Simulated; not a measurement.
**BP: Sb on a P site**

Level of theory: DFT PBE, scalar-relativistic, plane waves, PAW. Run with 420 eV cutoff, 2×2×2 k-mesh, shifted by half a step, Gaussian smearing of 0.01 eV, collinear spin in charge +1, -1 alone.

Host crystal, relaxed:

```
B P
1.0
     3.19974    0.00000    0.00000
    -1.59987    2.77106    0.00000
     0.00000    0.00000    5.30562
B P
2 2
Direct
  0.66667 0.33333 0.50038
  0.33333 0.66667 0.00038
  0.66667 0.33333 0.87462
  0.33333 0.66667 0.37462
```

Supercell of 36 atoms, rows in host cell vectors: 1 -1 1; 1 2 1; -2 -1 1. Atoms relax at the host's cell from a start displaced at random by 0.05 Å near the defect, so other minima may exist. The cell is small, so energies carry finite-size errors of tenths of an eV. The host's Kohn–Sham gap is 1.08 eV. Atoms are taken from and returned to the elements' standard states. Charged cells are corrected for image charges with the computed static dielectric tensor (mean 9.2) and aligned with the host's potential at far atoms (alignment terms reach 0.59 eV). No band-filling term is added, and the Fermi level counts from the host's valence band top.

Spin-orbit coupling is left out, which matters for the bands and energies of heavy elements. Starting moments were lost in some runs.

Defect: Sb on a P site at (0.667, 0.333, 0.875) of the host cell.

**Question.** What is the formation energy of the neutral defect?

**Answer.** 2.69 eV.

**Question.** Does the neutral defect carry a moment, and how do its surroundings relax?

**Answer.** The neutral run had no spin polarisation, so a moment wasn't tested. The nearest neighbours before are 3 B at 1.96 Å, 1 B at 1.99 Å; after relaxation the atoms near the site are 3 B at 2.15 Å, 1 B at 2.17 Å; the largest move is 0.21 Å.

**Question.** Charges +1, 0, -1 were computed. Which is stable where in the gap?

**Answer.** Among the charges computed the stable one is 0 at the valence band top and stays so across the gap. In charge +1, -1 the extra carrier would gain by moving to a band edge of the host, so it isn't bound in the gap. In charge +1, -1 the cell has partly filled bands: a level of the defect may be part filled, the carrier may sit in the host's bands, or levels may cross between the k points, so transitions that involve it are doubtful. Levels between neighbouring charges: (+1/0) -0.45 eV, (0/-1) 1.57 eV.

Run times: 7 of the runs behind this (inputs of 2 to 36 atoms) needed 0.82 to 35 s of wall time each (median 14 s), on 1 to 8 threads of Arm Neoverse V1 or Intel Xeon 6975P-C (Granite Rapids), where recorded. Of these: PBE single point, 3.5 s on 4 threads; PBE relaxation (3 runs), 14 to 35 s each on 4 threads. Launch command of the longest: `dft run input.yaml --threads 4 --pin off --max-ram 10240MiB --backend cpu --events-out ev --progress --plain --runs-dir out`. Each time covers all that its run computed. Some machines were shared, and the program was a development build.
